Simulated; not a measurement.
# TaNi3 under changes of volume

One of the cells (12.033 Å³/atom); the others are scaled copies at fixed shape and fractional positions:

```
Ta Ni
1.0
     0.00000    2.55115    3.70454
     2.54639    0.00000    3.70454
     2.54639    2.55115    0.00000
Ta Ni
1 3
Direct
  0.00000 0.00000 0.00000
  0.75000 0.75000 0.75000
  0.25000 0.25000 0.25000
  0.50000 0.50000 0.50000
```

The cell comes from a database or a generator and needn't be the stable form of this composition.

| Item | Value |
| --- | --- |
| Program | unnamed code |
| Functional | PBEsol |
| Potentials or basis | all-electron LAPW, scalar-relativistic |
| Cutoff | 322 eV (chosen from the basis error) |
| Basis error allowed | 0.001 eV/atom |
| k mesh | 8 × 8 × 8 |
| Occupations | fermi-dirac, width 0.05 eV |
| Spin | collinear spin, ferromagnetic start |
| Starting moments | [0.0, 1.0, 1.0, 1.0] μB |

```csv
volume (Å³/atom),energy over the lowest point (meV/atom),pressure (GPa)
11.311,23.83,14.0
11.551,?,?
11.792,0.00,2.4
12.033,0.29,-2.6
12.273,7.60,-7.0
12.514,21.17,-10.9
12.755,40.34,-14.5
```

Q: What does the run at 11.551 Å³/atom give?

A: Energy over the lowest point 7.54 meV/atom; pressure 7.9 GPa.

Worked out: A Birch-Murnaghan fit of order 3 (a polynomial in V^(-2/3)) to the other rows has its minimum at 11.90 Å³/atom with B0 = V·E''(V) = 245 GPa and B' = 4.6 at fixed shape and positions, which overstates the stiffness. It gives 7.55 meV/atom at 11.551 Å³/atom, against the run's 7.54, and -dE/dV = 7.8 GPa, against 7.9.

Energies are extrapolated to zero smearing.

Caveats: the starting moments weren't kept.

Time and hardware: 7 timed runs behind this (PBEsol single point; inputs of 4 atoms) took 70 to 74 s of wall time each (median 72 s), on 4 threads of Arm Neoverse V2. Launch command: `dft run input.yaml --threads 4 --pin off --max-ram 12288MiB --backend cpu --events-out ev --progress --plain --runs-dir out`. The hosts were shared, so the times are rough. The program was a development build.
